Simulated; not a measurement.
**K2OsCl6: single run**

Launch command:

```bash
dft run input.yaml --threads 1 --pin off --max-ram 2560MiB --backend cpu --events-out ev --progress --plain --runs-dir out
```

input.yaml:

```yaml
crystal:
  lattice:
    - [0.0, 4.89547, 4.89547]
    - [4.89547, 0.0, 4.89547]
    - [4.89547, 4.89547, 0.0]
  atoms:
    - { symbol: K, position: [0.25, 0.25, 0.25] }
    - { symbol: K, position: [0.75, 0.75, 0.75] }
    - { symbol: Os, position: [0.0, 0.0, 0.0] }
    - { symbol: Cl, position: [0.757, 0.243, 0.243] }
    - { symbol: Cl, position: [0.243, 0.757, 0.243] }
    - { symbol: Cl, position: [0.243, 0.757, 0.757] }
    - { symbol: Cl, position: [0.757, 0.243, 0.757] }
    - { symbol: Cl, position: [0.243, 0.243, 0.757] }
    - { symbol: Cl, position: [0.757, 0.757, 0.243] }
  symmetry: { tolerance: 0.0003 }
kpoints:
  mp_grid: { grid: [3, 3, 3], shift: [0, 0, 0] }
magnetization:
  spin_polarized: false
scf:
  occupations: { method: fermi_dirac, width: 0.0269 }
  eigensolver: { kind: davidson }
hamiltonian:
  pseudopotentials: { kind: paw }
  xc: pbe
basis:
  ecutwfc: 420
  precision: f64
output:
  forces: true
  stress: true
  eigenvalues: true
  write_density: true
  write_potential: true
  elf: true
  volumetric_format: npy
total_charge: -1
```

Origin of the cell: a database entry, scaled a little.

Output (shortened):

```
Pseudopotentials: kind: paw
Pseudopotential: K, paw, valence charge 9, recommended cutoff 420 eV (normal), K.paw
Pseudopotential: Os, paw, valence charge 16, recommended cutoff 420 eV (normal), Os.paw
Pseudopotential: Cl, paw, valence charge 7, recommended cutoff 420 eV (normal), Cl.paw
Functional definition: PBE
  exchange = pbe_x(kappa = kappa, mu = beta*pi^2/3)
  correlation = pbe_c(beta = beta)
Crystal: 9 atoms, lattice volume = 234.646 Å³
Basis set: ecut = 420 eV, 4621 PW (Γ), exchange–correlation on 96×96×96 points (8 copies of the dense FFT grid, shifted against one another)
Bands: 48, of which v1, the nominal top of the filled ones, is band 39 counted from 1 (38 counted from 0)
Symmetry: 48 space group operations
Space group: Fm-3m (ITA 225), of the structure as read, at distance tolerance 1.9e-3 Å
[… 7 lines left out …]
Initial density: superposition of atomic densities (neutral atoms scaled as one to the charged cell's electrons: chi_scale 0, normalization atom), corrected by the library's trained network
Functional: x = pbe(κ = 0.804, μ = 0.219515), c = pbe(β = 0.066725)
SCF iter   1: F=—  HF=-20942.923591 eV  Δρ=1.67e-2  dr2=9.99e-1
SCF iter   2: F=—  HF=-20942.718097 eV  Δρ=1.08e-2  dr2=2.67e-1  defer=4
SCF iter   3: F=—  HF=-20942.654254 eV  Δρ=4.19e-3  dr2=1.29e-1
SCF iter   4: F=—  HF=-20942.649173 eV  Δρ=4.11e-3  dr2=9.96e-2
SCF iter   5: F=—  HF=-20942.641872 eV  Δρ=3.28e-3  dr2=6.52e-2
SCF iter   6: F=—  HF=-20942.630667 eV  Δρ=1.05e-3  dr2=4.12e-3  defer=1
SCF iter   7: F=—  HF=-20942.630437 eV  Δρ=3.13e-4  dr2=3.16e-4  defer=1
SCF iter   8: F=—  HF=-20942.630405 eV  Δρ=3.55e-5  dr2=2.19e-6  defer=1
SCF iter   9: F=-20942.630409 eV  HF=-20942.630409 eV  Δρ=6.00e-6  dr2=6.75e-8  defer=1
the search or the solves at the SCF's close seem to have found levels that the self-consistency loop had missed (the run counts 1). By its estimate they hold under 1e-12 electrons; where the […]
SCF 1 converged in 9 iterations: F = -20942.630409 eV  dr2 = 6.75e-8
SCF converged after 9 iterations
Free energy (F): -20942.630409 eV
Harris-Foulkes:  -20942.630409 eV  (|F-HF|=7.43e-8)
Internal energy: -20942.586335 eV  (E = F + TS)
E sigma→0 (E₀):  -20942.608372 eV
Entropy (-TS):   -0.044074 eV (-4.897 meV/atom)
Fermi energy:    5.062647 eV
--- Per-component energies (eV) ---
  E_band       = -667.301698
  E_kinetic    = 2052.315669
  E_local      = -5113.290927  (includes V_loc(G=0)·N_el)
  E_nonlocal   = 194.929635
  E_hartree    = 1902.136391
  E_xc         = -1187.829584
  E_vxc        = -1356.254812  (∫ρ·V_xc dr)
  E_paw        = -14531.963039  (= ΣΔE_a)
  E_vpaw       = -249.269456  (= ΣTr[D̂ρ^β])
  E_aug_tail   = 0.000467  (compensation charges beyond the density's cutoff)
  E_ewald      = -4258.884947
  E_smearing   = -0.044074  (= −TS)
  E_deformation_potential = -11.022161  (in the stress; not in F)
  Σ components = -20942.630409   (vs F -20942.630409, Δ=0.00e0)
--- Forces (eV/Å), atoms counted from 1 ---
  atom   1  K      0.000000    -0.000000     0.000000
  atom   2  K      0.000000     0.000000     0.000000
  atom   3  Os     0.000000    -0.000000    -0.000000
  atom   4  Cl    -0.197261     0.000000     0.000000
  atom   5  Cl    -0.000000    -0.197261     0.000000
  atom   6  Cl     0.197261    -0.000000     0.000000
  atom   7  Cl     0.000000     0.197261    -0.000000
  atom   8  Cl     0.000000    -0.000000    -0.197261
  atom   9  Cl     0.000000     0.000000     0.197261
  max |Σ_I F_I| component: 1.94e-16 eV/Å
--- Stress (GPa, compression-positive) ---
       -0.743791       0.000000       0.000000
        0.000000      -0.743791      -0.000000
        0.000000      -0.000000      -0.743791
  P = ⅓ Tr σ = -0.7438 GPa (-7.438 kbar)
```

Caveats: charged cell with a uniform background, whose pressure depends on convention; no moments, though an odd count or open d shells may carry them; no spin-orbit coupling, though heavy elements are present; the k mesh is coarse if the cell is a metal.

Time: 5.1 s on 1 thread of Arm Neoverse V2, with other jobs on the host, peak memory 0.45 GiB, from the program's own first density.
